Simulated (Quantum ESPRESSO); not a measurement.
# CaNi2P2 (I4/mmm) in Quantum ESPRESSO: tuning diagonalization

Aim: find the choice of diagonalization that runs CaNi2P2 fastest, at PBE. This setting moves, with any that are tied to it; all else stays.

Everything below comes from runs of Quantum ESPRESSO 7.5. Logs are shortened: lines on timing, memory, paths and dates and some standing lists are left out, and cuts for length are marked.

## Step 1: The structure

Symmetry: I4/mmm, No. 139, tetragonal system. Conventional cell: a = 3.889 Å, b = 3.889 Å, c = 9.311 Å, α = 90.00°, β = 90.00°, γ = 90.00°. Around Ni (site symmetry -4m2) lie 4 P at 2.27 Å. Around Ca (site symmetry 4/mmm) lie 8 P at 2.98 Å and 8 Ni at 3.03 Å. Around P (site symmetry 4mm) lie 4 Ni at 2.27 Å and 1 P at 2.32 Å.

The cell comes from a database or a generator and needn't be the stable form of this composition.

## Step 2: With diagonalization david

Input file pw.in:

```
&CONTROL
  calculation = 'scf'
  prefix = 'pwscf'
  outdir = './tmp'
  pseudo_dir = './pseudo'
  tprnfor = .true.
  tstress = .true.
  disk_io = 'nowf'
/
&SYSTEM
  ibrav = 0
  nat = 5
  ntyp = 3
  ecutwfc = 70
  nbnd = 41
  occupations = 'smearing'
  smearing = 'fd'
  degauss = 0.00734986
  nspin = 2
  starting_magnetization(1) = 0.0556
  starting_magnetization(2) = 0
  starting_magnetization(3) = 0
/
&ELECTRONS
  conv_thr = 1d-09
  electron_maxstep = 80
  mixing_beta = 0.3
  diagonalization = 'david'
/
ATOMIC_SPECIES
Ni    58.6934 Ni_ONCV_PBE-1.2.upf
Ca    40.0780 Ca_ONCV_PBE-1.2.upf
P     30.9738 P_ONCV_PBE-1.2.upf
CELL_PARAMETERS angstrom
  -1.9446598338    1.9446598338    4.6556312731
   1.9446598338   -1.9446598338    4.6556312731
   1.9446598338    1.9446598338   -4.6556312731
ATOMIC_POSITIONS crystal
Ni     0.2500000000    0.7500000000    0.5000000000
Ni     0.7500000000    0.2500000000    0.5000000000
Ca     0.0000000000    0.0000000000    0.0000000000
P      0.3756114700    0.3756114700    0.0000000000
P      0.6243885300    0.6243885300    0.0000000000
K_POINTS automatic
7 7 7 0 0 0
```

Potentials or basis: SG15 PBE 1.2.

Launch:

```bash
OMP_NUM_THREADS=1 mpirun -n 8 pw.x -nk 4 -in pw.in > pw.out
```

Wall time 2.7 min (8 MPI ranks of Arm Neoverse N1, host not shared); peak memory 0.96 GiB.

The run converged. Its results:

- Free energy: -9756.3702 eV
- Pressure: 3.4 GPa
- Largest force: 0.216 eV/Å
- Band gap on the k mesh: none (metal or under the smearing width)
- Net moment: 0.00 μB per cell
- Absolute moment: 0.00 μB per cell
- Valence electrons inside the program's atomic spheres: Ni 16.32; Ca 8.52; P 2.65

## Step 3: With diagonalization cg

Edit pw.in of step 2 so:

```diff
@@ -27,3 +27,3 @@
   mixing_beta = 0.3
-  diagonalization = 'david'
+  diagonalization = 'cg'
 /
```

Potentials or basis: SG15 PBE 1.2.

Launch:

```bash
OMP_NUM_THREADS=1 mpirun -n 8 pw.x -nk 4 -in pw.in > pw.out
```

Wall time 5.1 min (8 MPI ranks of Arm Neoverse N1, host not shared); peak memory 0.96 GiB.

Results (log left out):

```yaml
Free_energy: -9756.3702 eV
Pressure: 3.4 GPa
Largest_force: 0.216 eV/Å
Band_gap_on_the_k_mesh: none (metal or under the smearing width)
Net_moment: 0.00 μB per cell
Absolute_moment: 0.00 μB per cell
Valence_electrons_inside_the_program's_atomic_spheres: Ni 16.32; Ca 8.52; P 2.65
```

## Step 4: With diagonalization paro

Edit pw.in of step 3 so:

```diff
@@ -27,3 +27,3 @@
   mixing_beta = 0.3
-  diagonalization = 'cg'
+  diagonalization = 'paro'
 /
```

Launch:

```bash
OMP_NUM_THREADS=1 mpirun -n 8 pw.x -nk 4 -in pw.in > pw.out
```

Wall time 4.5 min (8 MPI ranks of Arm Neoverse N1, host not shared); peak memory 0.96 GiB.

It converged, with:

```yaml
Free_energy: -9756.3702 eV
Pressure: 3.4 GPa
Largest_force: 0.216 eV/Å
Band_gap_on_the_k_mesh: none (metal or under the smearing width)
Net_moment: 0.00 μB per cell
Absolute_moment: 0.00 μB per cell
Valence_electrons_inside_the_program's_atomic_spheres: Ni 16.32; Ca 8.52; P 2.65
```

## Step 5: With diagonalization rmm-davidson

Edit pw.in of step 4 so:

```diff
@@ -27,3 +27,3 @@
   mixing_beta = 0.3
-  diagonalization = 'paro'
+  diagonalization = 'rmm-davidson'
 /
```

Launch:

```bash
OMP_NUM_THREADS=1 mpirun -n 8 pw.x -nk 4 -in pw.in > pw.out
```

It took 3 min on 8 MPI ranks of Arm Neoverse N1, host not shared; peak memory 0.96 GiB.

It converged, with:

| Property | Result |
| --- | --- |
| Free energy | -9756.3702 eV |
| Pressure | 3.4 GPa |
| Largest force | 0.216 eV/Å |
| Band gap on the k mesh | none (metal or under the smearing width) |
| Net moment | 0.00 μB per cell |
| Absolute moment | 0.00 μB per cell |
| Valence electrons inside the program's atomic spheres | Ni 16.32; Ca 8.52; P 2.65 |

## Step 6: With diagonalization rmm-paro

Edit pw.in of step 5 so:

```diff
@@ -27,3 +27,3 @@
   mixing_beta = 0.3
-  diagonalization = 'rmm-davidson'
+  diagonalization = 'rmm-paro'
 /
```

Potentials or basis: SG15 PBE 1.2.

Launch:

```bash
OMP_NUM_THREADS=1 mpirun -n 8 pw.x -nk 4 -in pw.in > pw.out
```

pw.out:

```text
This program is part of the open-source Quantum ESPRESSO suite
     for quantum simulation of materials; please cite
[... 6 lines left out ...]
     using ibrav=0 with symmetry is DISCOURAGED, use correct ibrav instead

     K-points division:     npool     =       4
     Subspace diagonalization in iterative solution of the eigenvalue problem:
     a serial algorithm will be used

     --------------------
     sticks:   dense  smooth     PW     G-vecs:    dense   smooth      PW
     Min        1018    1018    299                18827    18827    3040
     Max        1019    1019    300                18828    18828    3041
     Sum        2037    2037    599                37655    37655    6081

     Using Slab Decomposition

     bravais-lattice index     =            0
     lattice parameter (alat)  =      10.2182  a.u.
     unit-cell volume          =     475.2504 (a.u.)^3
     number of atoms/cell      =            5
     number of atomic types    =            3
     number of electrons       =        56.00
     number of Kohn-Sham states=           41
     kinetic-energy cutoff     =      70.0000  Ry
     charge density cutoff     =     280.0000  Ry
     scf convergence threshold =      1.0E-09
     mixing beta               =       0.3000
     number of iterations used =            8  plain     mixing
     Exchange-correlation= PBE
                           (   1   4   3   4   0   0   0)

     celldm(1)=  10.218214  celldm(2)=   0.000000  celldm(3)=   0.000000
     celldm(4)=   0.000000  celldm(5)=   0.000000  celldm(6)=   0.000000

     crystal axes: (cart. coord. in units of alat)
               a(1) = (  -0.359640   0.359640   0.860999 )
               a(2) = (   0.359640  -0.359640   0.860999 )
               a(3) = (   0.359640   0.359640  -0.860999 )

     reciprocal axes: (cart. coord. in units 2 pi/alat)
               b(1) = ( -0.000000  1.390281  0.580721 )
               b(2) = (  1.390281 -0.000000  0.580721 )
               b(3) = (  1.390281  1.390281  0.000000 )

     PseudoPot. # 1 for Ni read from file:
     Ni_ONCV_PBE-1.2.upf
     Pseudo is Norm-conserving, Zval = 18.0
     Generated using ONCVPSP code by D. R. Hamann
     Using radial grid of  602 points,  6 beta functions with:
                l(1) =   0
                l(2) =   0
                l(3) =   1
                l(4) =   1
                l(5) =   2
                l(6) =   2

     PseudoPot. # 2 for Ca read from file:
     Ca_ONCV_PBE-1.2.upf
     Pseudo is Norm-conserving, Zval = 10.0
     Generated using ONCVPSP code by D. R. Hamann
     Using radial grid of  602 points,  6 beta functions with:
                l(1) =   0
                l(2) =   0
                l(3) =   1
                l(4) =   1
                l(5) =   2
                l(6) =   2

     PseudoPot. # 3 for P  read from file:
     P_ONCV_PBE-1.2.upf
     Pseudo is Norm-conserving, Zval =  5.0
     Generated using ONCVPSP code by D. R. Hamann
     Using radial grid of  602 points,  4 beta functions with:
                l(1) =   0
                l(2) =   0
                l(3) =   1
                l(4) =   1

     atomic species   valence    mass     pseudopotential
     Ni               18.00    58.69340     Ni( 1.00)
     Ca               10.00    40.07800     Ca( 1.00)
     P                 5.00    30.97380     P ( 1.00)

     Starting magnetic structure
     atomic species   magnetization
     Ni              0.056
     Ca              0.000
     P               0.000

     16 Sym. Ops., with inversion, found

   Cartesian axes

     site n.     atom                  positions (alat units)
         1        Ni     tau(   1) = (   0.3596396  -0.0000000   0.4304993  )
         2        Ni     tau(   2) = (   0.0000000   0.3596396   0.4304993  )
         3        Ca     tau(   3) = (   0.0000000   0.0000000   0.0000000  )
         4        P      tau(   4) = (  -0.0000000   0.0000000   0.6468019  )
         5        P      tau(   5) = (  -0.0000000  -0.0000000   1.0751954  )

     number of k points=    40  Fermi-Dirac smearing, width (Ry)=  0.0073
                       cart. coord. in units 2pi/alat
        k(    1) = (   0.0000000   0.0000000   0.0000000), wk =   0.0029155
        k(    2) = (   0.1986115   0.1986115   0.0000000), wk =   0.0116618
        k(    3) = (   0.3972230   0.3972230   0.0000000), wk =   0.0116618
        k(    4) = (   0.5958345   0.5958345   0.0000000), wk =   0.0116618
        k(    5) = (   0.1986115  -0.0000000   0.0829601), wk =   0.0233236
        k(    6) = (   0.3972230   0.1986115   0.0829601), wk =   0.0466472
[... 32 lines left out ...]
        k(   39) = (  -0.0000000  -0.0000000   0.4977609), wk =   0.0058309
        k(   40) = (  -0.0000000   1.1916691  -0.0000000), wk =   0.0116618

     Dense  grid:    37655 G-vectors     FFT dimensions: (  60,  60,  60)

     Generating pointlists ...
     new r_m :   0.1731 (alat units)  1.7689 (a.u.) for type    1
     new r_m :   0.2276 (alat units)  2.3261 (a.u.) for type    2
     new r_m :   0.1731 (alat units)  1.7689 (a.u.) for type    3

     Initial potential from superposition of free atoms

     starting charge      55.6883, renormalised to      56.0000
     Starting wfcs are random

     Self-consistent Calculation

     iteration #  1     ecut=    70.00 Ry     beta= 0.30
     ParO style diagonalization
     ethr =  1.00E-02,  avg # of iterations = 15.1

     Threshold (ethr) on eigenvalues was too large:
     Diagonalizing with lowered threshold

     ParO style diagonalization
     ethr =  2.07E-04,  avg # of iterations =  2.6

     total energy              =    -717.05569889 Ry
     estimated scf accuracy    <       0.11572310 Ry

     total magnetization       =     0.47 Bohr mag/cell
     absolute magnetization    =     0.58 Bohr mag/cell
[... 38 lines left out ...]
     total magnetization       =     0.09 Bohr mag/cell
     absolute magnetization    =     0.17 Bohr mag/cell

     iteration #  6     ecut=    70.00 Ry     beta= 0.30
     ParO style diagonalization
     ethr =  1.11E-06,  avg # of iterations =  6.3

     total energy              =    -717.07989743 Ry
     estimated scf accuracy    <       0.00022232 Ry

     total magnetization       =     0.04 Bohr mag/cell
     absolute magnetization    =     0.08 Bohr mag/cell
[... 38 lines left out ...]
     total magnetization       =     0.00 Bohr mag/cell
     absolute magnetization    =     0.00 Bohr mag/cell

     iteration # 11     ecut=    70.00 Ry     beta= 0.30
     ParO style diagonalization
     ethr =  5.12E-10,  avg # of iterations =  6.7

     total energy              =    -717.07998465 Ry
     estimated scf accuracy    <       0.00000005 Ry

     total magnetization       =     0.00 Bohr mag/cell
     absolute magnetization    =     0.00 Bohr mag/cell
[... 21 lines left out ...]
     iteration # 14     ecut=    70.00 Ry     beta= 0.30
     RMM-DIIS diagonalization
     ethr =  7.17E-12,  avg # of iterations =  3.3

     Magnetic moment per site  (integrated on atomic sphere of radius R)
     atom   1 (R=0.173)  charge= 16.3244  magn= -0.0000
     atom   2 (R=0.173)  charge= 16.3244  magn= -0.0000
     atom   3 (R=0.228)  charge=  8.5222  magn= -0.0000
     atom   4 (R=0.173)  charge=  2.6479  magn=  0.0000
     atom   5 (R=0.173)  charge=  2.6479  magn=  0.0000

     End of self-consistent calculation

 ------ SPIN UP ------------

          k = 0.0000 0.0000 0.0000 (  4711 PWs)   bands (ev):

   -89.2918 -89.2861 -49.7088 -49.7020 -49.7020 -49.7016 -49.6662 -49.6662
   -26.1092  -7.2127  -7.1866  -7.1866   0.4902   4.4013   7.0121   9.6983
     9.6983  10.7769  10.7769  10.7941  10.8674  12.1638  12.2398  12.5735
    12.7714  12.7714  13.2622  14.5564  14.6368  14.6368  17.7947  17.8355
    17.9376  18.0790  18.9332  20.0544  20.0544  21.7636  22.8294  22.8294
    23.3907
[... 345 lines left out ...]
   -89.2915 -89.2864 -49.7085 -49.7019 -49.7003 -49.7002 -49.6680 -49.6679
   -26.1074  -7.2348  -7.2151  -7.1837   1.6084   2.4204   8.3598   9.6749
     9.9672  10.0241  10.0973  10.9713  11.0521  11.7779  12.3947  12.4864
    12.6703  13.3792  13.8664  15.4319  15.5631  16.4890  16.5549  17.0290
    17.5453  17.5955  18.4174  18.7101  19.9267  19.9977  20.8784  21.7964
    21.8566

 ------ SPIN DOWN ----------

          k = 0.0000 0.0000 0.0000 (  4711 PWs)   bands (ev):

   -89.2918 -89.2861 -49.7088 -49.7021 -49.7021 -49.7016 -49.6662 -49.6662
   -26.1092  -7.2127  -7.1866  -7.1866   0.4903   4.4014   7.0120   9.6983
     9.6983  10.7769  10.7769  10.7941  10.8673  12.1637  12.2397  12.5735
    12.7714  12.7714  13.2621  14.5563  14.6369  14.6369  17.7946  17.8355
    17.9375  18.0790  18.9332  20.0544  20.0544  21.7636  22.8294  22.8294
    23.3907
[... 345 lines left out ...]
   -89.2915 -89.2864 -49.7085 -49.7020 -49.7004 -49.7003 -49.6681 -49.6680
   -26.1074  -7.2348  -7.2151  -7.1837   1.6084   2.4204   8.3598   9.6749
     9.9672  10.0241  10.0972  10.9712  11.0521  11.7778  12.3946  12.4863
    12.6702  13.3791  13.8664  15.4319  15.5631  16.4891  16.5550  17.0290
    17.5453  17.5955  18.4173  18.7100  19.9267  19.9977  20.8783  21.7964
    21.8566

     the Fermi energy is    14.1526 ev

!    total energy              =    -717.07998469 Ry
     estimated scf accuracy    <          2.6E-10 Ry
     smearing contrib. (-TS)   =      -0.00493465 Ry
     internal energy E=F+TS    =    -717.07505004 Ry

     The total energy is F=E-TS. E is the sum of the following terms:
     one-electron contribution =    -460.96431575 Ry
     hartree contribution      =     254.70468298 Ry
     xc contribution           =     -78.01937757 Ry
     ewald contribution        =    -432.79603969 Ry

     total magnetization       =    -0.00 Bohr mag/cell
     absolute magnetization    =     0.00 Bohr mag/cell

     convergence has been achieved in  14 iterations

     Forces acting on atoms (cartesian axes, Ry/au):

     atom    1 type  1   force =     0.00000000    0.00000000    0.00000000
     atom    2 type  1   force =    -0.00000000    0.00000000   -0.00000000
     atom    3 type  2   force =     0.00000000    0.00000000    0.00000000
     atom    4 type  3   force =    -0.00000000   -0.00000000    0.00839463
     atom    5 type  3   force =    -0.00000000    0.00000000   -0.00839463

     Total force =     0.011872     Total SCF correction =     0.000006

     Computing stress (Cartesian axis) and pressure

          total   stress  (Ry/bohr**3)                   (kbar)     P=       33.86
   0.00024139  -0.00000000  -0.00000000           35.51       -0.00       -0.00
  -0.00000000   0.00024139  -0.00000000           -0.00       35.51       -0.00
  -0.00000000  -0.00000000   0.00020785           -0.00       -0.00       30.58

=------------------------------------------------------------------------------=
   JOB DONE.
=------------------------------------------------------------------------------=
```

Wall time 3.9 min (8 MPI ranks of Arm Neoverse N1, host not shared); peak memory 0.96 GiB.

What came out:

```yaml
Free_energy: -9756.3702 eV
Pressure: 3.4 GPa
Largest_force: 0.216 eV/Å
Band_gap_on_the_k_mesh: none (metal or under the smearing width)
Net_moment: 0.00 μB per cell
Absolute_moment: 0.00 μB per cell
Valence_electrons_inside_the_program's_atomic_spheres: Ni 16.32; Ca 8.52; P 2.65
```

## Step 7: Result

| diagonalization | energy less the last converged row (meV/atom) | SCF cycles | wall time (s) |
| --- | --- | --- | --- |
| david | 0.00 | 13 | 160 |
| cg | 0.00 | 16 | 300 |
| paro | 0.00 | 12 | 270 |
| rmm-davidson | 0.00 | 15 | 180 |
| rmm-paro | 0.00 | 14 | 230 |

Fastest here: david (160 s), level within noise with rmm-davidson; slowest of those that converged: cg (300 s). These are single runs, one after another on one machine, so differences under about a fifth mean little.
